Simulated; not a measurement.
A plane-wave DFT run (scalar-relativistic PAW potentials unless the input names others): input and command.

```yaml
crystal:
  lattice:
    - [3.9849994656, 0.0, 0.0]
    - [-1.9924997328, 3.4511107713, 0.0]
    - [0.0, 0.0, 12.561]
  atoms:
    - { symbol: Cd, position: [0.3333333333, 0.6666666667, 0.375] }
    - { symbol: Cd, position: [0.6666666667, 0.3333333333, 0.875] }
    - { symbol: Br, position: [0.3333333333, 0.6666666667, 0.0] }
    - { symbol: Br, position: [0.6666666667, 0.3333333333, 0.5] }
    - { symbol: Br, position: [0.0, 0.0, 0.25] }
    - { symbol: Br, position: [0.0, 0.0, 0.75] }
basis:
  ecutwfc: 420
kpoints:
  mp_grid: { grid: [9, 9, 2] }
hamiltonian:
  xc: pbe
  dispersion: d3bj
scf:
  occupations: { method: gaussian, width: 0.02 }
  max_iter: 100
output:
  forces: true
  eigenvalues: true
  stress: true
magnetization:
  spin_polarized: [1, 2]
```

```bash
dft run input.yaml --threads 1 --pin off --max-ram 2560MiB --backend cpu --events-out ev --progress --plain --runs-dir out
```

Problem. What is wrong with this input?

Solution. The program refuses it, because of a value of the wrong type (magnetization.spin_polarized: not typed → [1, 2]). Without that key it is accepted.

Abridged log:
```
Error: YAML parse error: error: line 28 column 19: expected string scalar
  --> <input>:28:19
   |
26 |   stress: true
27 | magnetization:
28 |   spin_polarized: [1, 2]
   |                   ^ expected string scalar
```